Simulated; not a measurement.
Write a Python script for the DFT code, driven from Python that makes a single point of InClO (distorted cell). Settings: LDA, PAW, cutoff 380 eV, 3×2×1 k-points, fixed occupations.

Contents of `inclo.cif`:
```cif
data_InClO
_cell_length_a 3.603557
_cell_length_b 4.074149
_cell_length_c 8.633550
_cell_angle_alpha 88.66144
_cell_angle_beta 91.09168
_cell_angle_gamma 90.92401
_symmetry_space_group_name_H-M 'P 1'
_symmetry_Int_Tables_number 1
loop_
_symmetry_equiv_pos_as_xyz
'x, y, z'
loop_
_atom_site_label
_atom_site_type_symbol
_atom_site_fract_x
_atom_site_fract_y
_atom_site_fract_z
In1 In    0.988540    0.011620    0.125530
In2 In    0.499540    0.495790    0.884860
Cl3 Cl    0.999690    0.496600    0.673480
Cl4 Cl    0.508570    0.981920    0.335700
O5 O    0.499410    0.004140    0.960030
O6 O    0.030660    0.497570    0.039180
```

The script, `inclo.py`:
```python
"""SCF run for InClO, distorted."""

from pathlib import Path

import dft as az
from ase.io import read
from ase.io.cube import read_cube_data
from ase.units import Bohr
import numpy as np

CUTOFF_EV = 380
MESH = (3, 2, 1)
OCCUPATIONS = "fixed"
EXTRA_BANDS = 4

atoms = read("inclo.cif")
inclo = az.Crystal.from_ase(atoms)

# settings of the run
base = (
    inclo.calculation()
    .functional(az.Functional.LDA)
    .basis(CUTOFF_EV)
    .kpoints(*MESH, center="monkhorst-pack")
    .occupations(OCCUPATIONS)
    .scf(extra_bands=EXTRA_BANDS)
    .compute(bader_charges=True, band_table=True, density=True, output_files={"volumetric_format": "cube"}, forces=True)
)
session = base.session()
planned = session.plan(threads=1)
result = planned.execute()
r = result.report

energy = r["free_energy_ev"]
print("InClO: {:.6f} eV = {:.6f} Ry = {:.6f} Ha".format(energy, energy / 13.605693, energy / 27.211386))
print("Fermi level {:.4f} eV, {} k-points, {} symmetry operations".format(r["fermi_energy_ev"], r["n_kpoints"], r["n_symmetry_ops"]))

charges = result.bader_charges()
for atom in charges.atoms:
    print(f"Bader charge {atom.symbol:2s} {atom.partial_charge_e:+.3f} e")

table = np.array(r["eigenvalues_ev"]) - r["fermi_energy_ev"]
filling = np.array(r["occupations"])
weights = np.tile(r["kweights"], len(table) // len(r["kweights"]))
print("band   lowest  highest (eV from E_F)  electrons")
for band in range(table.shape[1]):
    if table[:, band].max() > -8:
        print(f"{band + 1:4d} {table[:, band].min():8.3f} {table[:, band].max():8.3f} {weights @ filling[:, band]:18.4f}")
print("electrons counted from the table:", round(float(weights @ filling.sum(axis=1)), 5))

# cube files hold the density in electrons per cubic bohr
folder = Path(result.write_results("cubes"))
print("".join(open(folder / "rho.cube").readlines()[: 6 + 6]), end="")
values, cube_atoms = read_cube_data(str(folder / "rho.cube"))
print("electrons from the file:", round(values.mean() * cube_atoms.get_volume() / Bohr ** 3, 3))

# forces, one row an atom
print("forces (eV/A)")
for site, force in zip(result.lattice.sites, r["forces_ev_ang"]):
    print(f"  {site.symbol:2s} {force[0]:9.4f} {force[1]:9.4f} {force[2]:9.4f}")
```

```console
$ python inclo.py
DeckWarning: basis.ecutwfc = 380 eV is below the records' recommended 420 eV, and the density's cutoff is lower with it unless basis.ecutrho_ratio is high enough to keep the records' density cutoff: compare with a run at a higher cutoff
InClO: -14115.993146 eV = -1037.506369 Ry = -518.753185 Ha
Fermi level 3.0174 eV, 3 k-points, 1 symmetry operations
Bader charge In +1.693 e
Bader charge In +1.724 e
Bader charge Cl -0.537 e
Bader charge Cl -0.519 e
Bader charge O  -1.180 e
Bader charge O  -1.180 e
band   lowest  highest (eV from E_F)  electrons
  15   -4.744   -4.523             2.0000
  16   -4.142   -3.461             2.0000
  17   -3.180   -2.637             2.0000
  18   -2.711   -2.005             2.0000
  19   -1.974   -1.621             2.0000
  20   -1.762   -1.053             2.0000
  21   -1.145   -0.841             2.0000
  22   -0.862   -0.713             2.0000
  23   -0.666   -0.590             2.0000
  24   -0.492   -0.317             2.0000
  25   -0.259   -0.095             2.0000
  26   -0.086    0.000             2.0000
  27    3.546    4.525             0.0000
  28    5.055    5.167             0.0000
  29    6.525    7.131             0.0000
  30    7.252    7.959             0.0000
electrons counted from the table: 52.0
dft rho
values in e/bohr^3 (x slowest, z fastest)
    6    0.000000    0.000000    0.000000
   24    0.283739    0.000000    0.000000
   27   -0.004598    0.285112    0.000000
   60   -0.005181    0.006269    0.271796
   49   49.000000    6.691234    0.136670    2.047111
   49   49.000000    3.065131    4.149451   14.430072
   17   17.000000    6.536625    4.076174   10.982941
   17   17.000000    3.236967    7.685121    5.474510
    8    8.000000    3.101922    0.392993   15.655925
    8    8.000000    0.134831    3.845044    0.638937
electrons from the file: 52.0
forces (eV/A)
  In    0.3528   -0.7553   -0.6725
  In    0.2683    0.6290   -0.1740
  Cl   -0.0829    0.0622    0.3936
  Cl   -0.0373    0.0246   -0.4987
  O     0.2114   -0.5108    0.5615
  O    -0.7123    0.5504    0.3901
```
(Warnings from the package without file and line.)

Notes:
- These settings explore the input space; cutoff and mesh may be short of convergence.
- The cutoff lies under the one recommended for these potentials.
- The Fermi level of a run with fixed occupations marks the highest occupied state on its mesh, not mid-gap.
- Energy and stress may still move on a finer k-point mesh.
- Only differences from the Fermi energy are physical; the zero of the scale is a convention.
- Densities and potentials on the grid are those of the valence electrons, and inside the cores they hang on the potentials used.
- The cell is a database structure, distorted on purpose.
- Levels are Kohn-Sham eigenvalues on this mesh, without spin-orbit coupling.
- Hardware and time: 41 s on 1 thread of Intel(R) Xeon(R) 6975P-C (Granite Rapids) (shared host), peak memory 0.43 GiB.

(Lines on the test bed's own set-up are left out of the output.)
